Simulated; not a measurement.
**Calculated gradients and hyperfine constants around a point defect for LiBr with a Br vacancy**

Defect: a Br vacancy, neutral cell, 53 atoms; a supercell of LiBr (rock salt type, Fm-3m) built from a Materials Project structure (computed, not necessarily an observed phase), with all atoms left at the host's positions.

```
Li Br
1.0
     0.00000    8.16807    8.16807
     8.16807    0.00000    8.16807
     8.16807    8.16807    0.00000
Li Br
27 26
Direct
  0.00000 0.00000 0.00000
  0.00000 0.00000 0.33333
  0.00000 0.00000 0.66667
  0.00000 0.33333 0.00000
  0.00000 0.33333 0.33333
  0.00000 0.33333 0.66667
  0.00000 0.66667 0.00000
  0.00000 0.66667 0.33333
  0.00000 0.66667 0.66667
  0.33333 0.00000 0.00000
  0.33333 0.00000 0.33333
  0.33333 0.00000 0.66667
  0.33333 0.33333 0.00000
  0.33333 0.33333 0.33333
  0.33333 0.33333 0.66667
  0.33333 0.66667 0.00000
  0.33333 0.66667 0.33333
  0.33333 0.66667 0.66667
  0.66667 0.00000 0.00000
  0.66667 0.00000 0.33333
  0.66667 0.00000 0.66667
  0.66667 0.33333 0.00000
  0.66667 0.33333 0.33333
  0.66667 0.33333 0.66667
  0.66667 0.66667 0.00000
  0.66667 0.66667 0.33333
  0.66667 0.66667 0.66667
  0.16667 0.16667 0.50000
  0.16667 0.16667 0.83333
  0.16667 0.50000 0.16667
  0.16667 0.50000 0.50000
  0.16667 0.50000 0.83333
  0.16667 0.83333 0.16667
  0.16667 0.83333 0.50000
  0.16667 0.83333 0.83333
  0.50000 0.16667 0.16667
  0.50000 0.16667 0.50000
  0.50000 0.16667 0.83333
  0.50000 0.50000 0.16667
  0.50000 0.50000 0.50000
  0.50000 0.50000 0.83333
  0.50000 0.83333 0.16667
  0.50000 0.83333 0.50000
  0.50000 0.83333 0.83333
  0.83333 0.16667 0.16667
  0.83333 0.16667 0.50000
  0.83333 0.16667 0.83333
  0.83333 0.50000 0.16667
  0.83333 0.50000 0.50000
  0.83333 0.50000 0.83333
  0.83333 0.83333 0.16667
  0.83333 0.83333 0.50000
  0.83333 0.83333 0.83333
```

Sites (sets of like atoms) are named by element and the number of their first atom in this list.

The vacancy sits at fractional position (0.1667, 0.1667, 0.1667).

Computed with an electronic-structure code: DFT, PBE, plane waves and PAW, scalar-relativistic, collinear spin, 420 eV cutoff, Γ-centred 2×2×2 k-points, Fermi–Dirac smearing 0.01 eV. Start moments as typed (μB): 0 0.5 0 0.5 0.5 0 0 0 0 0.5 0.5 0 0.5 0 0 0 0 0 0 0 0 0 0 0 0 0 0 0 0 0 0 0 0 0 0 0 0 0 0 0 0 0 0 0 0 0 0 0 0 0 0 0 0 by atom.

C_Q = eQV_zz/h, which is 24.18 MHz for Q = 1 b and V_zz = 10²¹ V/m²; η = (V_xx − V_yy)/V_zz.

Moments used: Q(7Li) = -40.10 mb; Q(79Br) = 308.7 mb.

A_iso = (2μ₀/3) g_e μB g_N μN ρ_s(0)/(2S h), the Fermi-contact part, from the all-electron spin density at the nucleus; none is given for heavy atoms that carry spin.

Question: What gradients do the nuclei at and around the defect feel?

Answer: The cell carries 1 unpaired electron (S = 1/2).

```json
{"site": "Li2", "atoms alike": "6", "distance (Å)": "2.72", "V_zz (10²¹ V/m²)": "0.007", "η": "0.00", "C_Q (MHz)": "-0.006", "m (μB)": "0.02", "A_iso (MHz)": "14.9 (7Li)"}
{"site": "Br28", "atoms alike": "12", "distance (Å)": "3.85", "V_zz (10²¹ V/m²)": "1.14", "η": "0.01", "C_Q (MHz)": "8.54", "m (μB)": "0.01", "A_iso (MHz)": "75.7 (81Br)"}
{"site": "Li1", "atoms alike": "8", "distance (Å)": "4.72", "V_zz (10²¹ V/m²)": "<0.005", "η": "–", "C_Q (MHz)": "≈0", "m (μB)": "0.00", "A_iso (MHz)": "0.0 (7Li)"}
{"site": "Br41", "atoms alike": "6", "distance (Å)": "5.45", "V_zz (10²¹ V/m²)": "0.013", "η": "0.00", "C_Q (MHz)": "0.095", "m (μB)": "0.00", "A_iso (MHz)": "0.3 (81Br)"}
{"site": "Li6", "atoms alike": "12", "distance (Å)": "6.09", "V_zz (10²¹ V/m²)": "<0.005", "η": "–", "C_Q (MHz)": "≈0", "m (μB)": "0.00", "A_iso (MHz)": "0.9 (7Li)"}
{"site": "Br31", "atoms alike": "8", "distance (Å)": "6.67", "V_zz (10²¹ V/m²)": "-0.013", "η": "0.00", "C_Q (MHz)": "-0.097", "m (μB)": "0.00", "A_iso (MHz)": "7.8 (81Br)"}
{"site": "Li27", "atoms alike": "1", "distance (Å)": "8.17", "V_zz (10²¹ V/m²)": "0.00", "η": "–", "C_Q (MHz)": "0", "m (μB)": "0.00", "A_iso (MHz)": "0.0 (7Li)"}
```

In the pure host every site is cubic and has no gradient, so all of these come from the defect and its images; values under about 0.05 can also be numerical noise.

The defect repeats with the cell of 53 atoms, so it feels its images. Li6, Br31 and Li27 lie about as near to a second image as to the first, so V_zz and η there (zeros too) aren't those beside a lone defect. With a gap of 0.5 eV on this mesh, small gradients can still move by 0.1 × 10²¹ V/m² or more as the k-mesh gets denser. The neighbours have not yet relaxed around the defect (largest force 0.069 eV/Å), so a real crystal will differ. Semilocal functionals spread defect spins too far and underestimate core polarisation.

Hardware: 4 threads of Arm Neoverse V2 (aarch64; 28 cores open to the job, memory cap 8.0 GiB, no GPU), a shared host with a load of 0.9 a core. Wall time 55 s, CPU time 3.5 min, peak memory 4.1 GiB.
